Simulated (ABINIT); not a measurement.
HfS2:

```xyz
3
Lattice="3.6397 0.0000 0.0000 -1.8198 3.1520 0.0000 0.0000 0.0000 6.0556" Properties=species:S:1:pos:R:3 pbc="T T T"
Hf    0.0000    0.0000    0.0000
S     0.0000    2.1014    1.4294
S     1.8198    1.0507    4.6262
```

The cell is a database's computed one.

Base run:

| Property | Result |
| --- | --- |
| Program | ABINIT 10.8.3 (patched build) |
| Functional | RPBE |
| Potentials or basis | JTH PAW PBE v2.0 |
| Cutoff | 653 eV |
| k mesh | 8 × 8 × 5 |
| Occupations | fermi-dirac, width 0.05 eV |
| Spin | no spin polarisation |

Its results: band gap on the k mesh 1.29 eV, indirect (least direct gap 2.00 eV); pressure 3.7 GPa; largest force 0.266 eV/Å.

After a change of settings the same cell gave: band gap on the k mesh 1.13 eV, indirect (least direct gap 1.84 eV); pressure -1.7 GPa; largest force 0.047 eV/Å. Which change was it?
A. functional from RPBE to PBE
B. functional from RPBE to PW91
C. functional from RPBE to LDA
D. functional from RPBE to PBEsol

D.

PBEsol binds more tightly than RPBE, so the same cell stands under less pressure.

Caveats: the PAW data sets were made with another functional, which shifts forces and pressure a little; spin-orbit coupling is left out, which moves the levels of the heavy elements; an odd mesh through Γ misses points on the zone boundary, where band edges often lie; this functional lacks dispersion, which binds the layers, so the pressure and a relaxed spacing across them are unreliable.

Timing: 9 timed runs behind this (inputs of 3 atoms) took 55 to 64 s of wall time each (median 57 s), on one thread of Arm Neoverse V2. For example: LDA single point, 55 s; PBE single point, 55 s; RPBE single point, 57 s; PW91 single point, 61 s; PBEsol single point, 64 s. Launch command: `abinit run.abi > log 2>&1`. Each time covers all that its run computed. The hosts were shared with other jobs.
